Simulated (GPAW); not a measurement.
Write an ASE script for GPAW 26.7.0 that does the following.

```
Task                : single point
Functional          : PBE
Potentials or basis : GPAW PAW data sets (gpaw-data 1.2.1)
Cutoff              : 500 eV
Basis               : pw
k mesh              : 6 × 6 × 4
Occupations         : fermi-dirac, width 0.05 eV
Spin                : no spin polarisation
Maxiter             : 120
Convergence         : default
```

CuCl:

```xyz
4
Lattice="3.9100 0.0000 0.0000 -1.9550 3.3862 0.0000 0.0000 0.0000 6.4200" Properties=species:S:1:pos:R:3 pbc="T T T"
Cu    1.9550    1.1287    3.2100
Cu    0.0000    2.2574    0.0000
Cl    1.9550    1.1287    5.6817
Cl    0.0000    2.2574    2.4717
```

These files were run (other wordings do the same):

run.py

```python
from ase import Atoms
from ase.dft.bandgap import bandgap
from ase.io import write
from ase.units import GPa
from gpaw import GPAW, PW

atoms = Atoms(['Cu', 'Cu', 'Cl', 'Cl'],
              cell=[[3.91, 0.0, 0.0],
                    [-1.955, 3.3861593288, 0.0],
                    [0.0, 0.0, 6.42]],
              scaled_positions=[[0.6666666667, 0.3333333333, 0.5],
                                [0.3333333333, 0.6666666667, 0.0],
                                [0.6666666667, 0.3333333333, 0.885],
                                [0.3333333333, 0.6666666667, 0.385]],
              pbc=True)

calc = GPAW(mode=PW(500),
            xc='PBE',
            kpts={'size': (6, 6, 4), 'gamma': True},
            occupations={'name': 'fermi-dirac', 'width': 0.05},
            nbands=34,
            maxiter=120,
            txt='gpaw.txt')
atoms.calc = calc
energy = atoms.get_potential_energy()
forces = atoms.get_forces()
stress = atoms.get_stress()
calc.write('gs.gpw')
write('result.traj', atoms)
print(f'Energy: {energy:.6f} eV')
print('Forces (eV/A):')
print(forces.round(4))
print('Stress (GPa):', (stress / GPa).round(3))
print('Fermi level:', round(calc.get_fermi_level(), 4), 'eV')
print(f'Gap: {bandgap(calc)[0]:.4f} eV, direct: {bandgap(calc, direct=True)[0]:.4f} eV')
```

Potentials or basis: GPAW PAW data sets (gpaw-data 1.2.1), pw.

Launch:

```bash
$ OMP_NUM_THREADS=1 python run.py
```

It gave:

| Property | Result |
| --- | --- |
| Pressure | -2.6 GPa |
| Largest force | 0.057 eV/Å |
| Band gap on the k mesh | 0.44 eV, direct |

Caveat: with these Cu and Au data sets, volumes or pressures lay over 1.5 % or 2 GPa off other programs in two to four cells of ten; the cutoff is short for stress and forces, so pressures can be off by a GPa or more.

Wall time 32 s on 1 thread of AMD EPYC 7B13 (Zen 3) (shared host), peak memory 0.18 GiB.
